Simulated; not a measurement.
# PtSeS: equation of state with PBEsol

Crystal: PtSeS.

```xyz
3
Lattice="3.6825 0.0000 0.0000 -1.8412 3.1891 0.0000 0.0000 0.0000 5.4264" Properties=species:S:1:pos:R:3 pbc="T T T"
Pt    0.0000    2.1261    0.0438
Se    0.0000    0.0000    4.1331
S     1.8412    1.0630    1.2495
```

The cell comes from a database or a generator and needn't be the stable form of this composition.

| Item | Value |
| --- | --- |
| Program | unnamed code |
| Task | equation of state |
| Functional | PBEsol |
| Potentials or basis | all-electron LAPW, scalar-relativistic |
| Basis error allowed | 0.002 eV/atom |
| k mesh | 8 × 8 × 5 |
| Occupations | fermi-dirac, width 0.05 eV |
| Spin | no spin polarisation |

```yaml
Equilibrium_volume: 20.34 Å³/atom
Bulk_modulus_at_fixed_shape_and_positions: 129 GPa
Pressure_derivative_of_the_bulk_modulus: 4.9
```

Energy against volume, from the lowest point:
```tsv
volume (Å³/atom)	energy (meV/atom)
19.968	2.87
20.393	0.00
20.817	4.19
21.242	14.64
21.667	30.60
22.092	51.45
22.517	76.60
```

All runs of the series together: 4.8 min on 2 threads of AMD EPYC 7R43 64-Core Processor (Zen 3), with other jobs on the host.

Caveat: the cell was scaled at fixed shape and fractional positions, which overstates the stiffness of a crystal with free parameters, most of all of layers and chains; this functional lacks dispersion, which binds the layers, so the pressure and a relaxed spacing across them are unreliable. Spin-orbit coupling is left out, which matters for the levels of Pt.
